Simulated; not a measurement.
## How much do the gradients of ZnH₂SO₅ depend on the method?

Cell: a Materials Project structure (computed, not necessarily an observed phase), atoms as given.

Space group C2/c (No. 15); a = 6.9024, b = 7.7771, c = 7.6221 Å, β = 115.34°.

```
site  Wyckoff  site symmetry       x       y       z
  Zn       4d             -1  0.2500  0.2500  0.5000
   H       8f              1  0.4123  0.0417  0.7960
   S       4e              2  0.5000  0.5944  0.7500
  O9       8f              1  0.4780  0.7044  0.8991
 O13       8f              1  0.8048  0.9828  0.6584
 O17       4e              2  0.5000  0.1158  0.7500
```

One atom of each set is listed; the run and its k-mesh use a cell of 18 atoms with edges of 5.20, 5.20, 7.62 Å.

First run. The numbers come from a DFT calculation (PBE, plane waves and PAW, scalar-relativistic, 420 eV cutoff, Γ-centred 5×5×4 k-points, Fermi–Dirac smearing 0.02 eV).

| site | V_zz (10²¹ V/m²) | η |
| --- | --- | --- |
| Zn | 2.49 | 0.69 |
| H | 2.92 | 0.06 |
| S | -0.92 | 0.83 |
| O9 | 14.42 | 0.18 |
| O13 | 14.15 | 0.30 |
| O17 | 9.55 | 0.85 |

Second run. The same atoms and settings, except that the gradients are read without the response of the frozen cores to their surroundings (frozen_core: stored), which the first run includes.

Task: Given the first result, estimate the second.

Result: 

```json
{"site": "Zn", "V_zz": "2.43", "η": "0.75", "change of V_zz": "-0.06"}
{"site": "H", "V_zz": "2.92", "η": "0.06", "change of V_zz": "0.00"}
{"site": "S", "V_zz": "-0.89", "η": "0.82", "change of V_zz": "+0.03"}
{"site": "O9", "V_zz": "14.85", "η": "0.18", "change of V_zz": "+0.43"}
{"site": "O13", "V_zz": "14.57", "η": "0.30", "change of V_zz": "+0.42"}
{"site": "O17", "V_zz": "9.81", "η": "0.85", "change of V_zz": "+0.26"}
```

The largest change of V_zz is on O9, from 14.42 to 14.85. In per cent, |V_zz| changes by -2 on Zn, 0 on H, -3 on S, +3 on O (all sites that start above 0.5).

The largest force is 0.3 eV/Å, so the atoms aren't at the calculated equilibrium and relaxing them would move these values. The lattice is static: at room temperature water may turn and average the couplings of its hydrogen.

Cost: of two timed runs behind this (inputs of 18 atoms), the shorter took 38 s of wall time and the longer 39 s, on one thread of Arm Neoverse V1. Launch command: `dft run input.yaml --threads 1 --pin off --max-ram 2560MiB --backend cpu --events-out ev --progress --plain --runs-dir out`. The hosts were shared with other jobs. The program was a development build.
